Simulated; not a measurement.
# How much do the gradients of Cu2O with Be replacing Cu depend on the method?

Cell: a supercell of Cu2O (cuprite type, Pn-3m) built from a COD entry, with the ions relaxed around the defect (PBE).

```cif
data_BeCu15O8
_symmetry_space_group_name_H-M 'R-3m:H'
_symmetry_Int_Tables_number 166
_cell_length_a 12.0491
_cell_length_b 12.0491
_cell_length_c 7.3785
_cell_angle_alpha 90.000
_cell_angle_beta 90.000
_cell_angle_gamma 120.000
loop_
_atom_site_label
_atom_site_type_symbol
_atom_site_symmetry_multiplicity
_atom_site_Wyckoff_symbol
_atom_site_fract_x
_atom_site_fract_y
_atom_site_fract_z
Be Be 3 a 0.0000 0.0000 0.0000
Cu2 Cu 9 e 0.6667 0.8333 0.3333
Cu5 Cu 18 h 0.9177 0.0823 0.3121
Cu6 Cu 18 f 0.2567 0.2567 0.0000
O17 O 6 c 0.0000 0.0000 0.7974
O18 O 18 h 0.6611 0.8306 0.0812
```

One atom of each set is listed; the run and its k-mesh use a cell of 24 atoms with edges of 7.38, 7.38, 7.38 Å.

First run. All values are calculated (DFT, PBE, plane waves and PAW, scalar-relativistic, 420 eV cutoff, Γ-centred 3×3×3 k-points, Fermi–Dirac smearing 0.01 eV, cell charge +1), not measured.

| site | V_zz (10²¹ V/m²) | η |
| --- | --- | --- |
| Be | -1.66 | 0.00 |
| Cu2 | -4.54 | 0.17 |
| Cu5 | -3.91 | 0.32 |
| Cu6 | -4.31 | 0.36 |
| O17 | -0.82 | 0.00 |
| O18 | 0.54 | 0.92 |

Second run. The same atoms and settings, except that the functional is r2SCAN and the cutoff is 500 eV.

Problem. Given the first result, estimate the second.

Solution. 

```csv
site,V_zz,η,change of V_zz
Be,-1.68,0.00,-0.02
Cu2,-6.96,0.11,-2.42
Cu5,-6.28,0.19,-2.37
Cu6,-6.72,0.24,-2.41
O17,-0.66,0.00,+0.16
O18,0.53,0.90,-0.01
```

The largest change of V_zz is on Cu2, from -4.54 to -6.96. In per cent, |V_zz| changes by +1 on Be, +53 to +61 on Cu, -20 to -2 on O (all sites that start above 0.5).

The defect repeats with the cell of 24 atoms, so it feels its images: sites between two images don't show the values beside a lone defect, and zeros or small values of η there can come from the images' arrangement. Cu carries a gradient in the pure host already, so the values there aren't the defect's effect alone. The relaxation keeps the site symmetry -3m of the start, so the impurity can't leave its site, and an angle of 180° at it is imposed, not found; a start off the site could end lower. A uniform background compensates the cell's charge. Semilocal functionals underestimate gradients at Cu(I) with two or three neighbours, in Cu₂O by a fifth to nearly a half.
For the first run: With a gap of 0.5 eV on this mesh, small gradients can still move by 0.1 × 10²¹ V/m² or more as the k-mesh gets denser.
For the second run: With a gap of 0.7 eV on this mesh, small gradients can still move by 0.1 × 10²¹ V/m² or more as the k-mesh gets denser.

Cost: of two timed runs behind this (inputs of 24 atoms), the shorter took 1.9 min of wall time and the longer 3.4 min, on one thread of Arm Neoverse V1. Launch command: `dft run input.yaml --threads 1 --pin off --max-ram 3072MiB --backend cpu --events-out ev --progress --plain --runs-dir out`. The machines were shared with other jobs. The program was a development build.
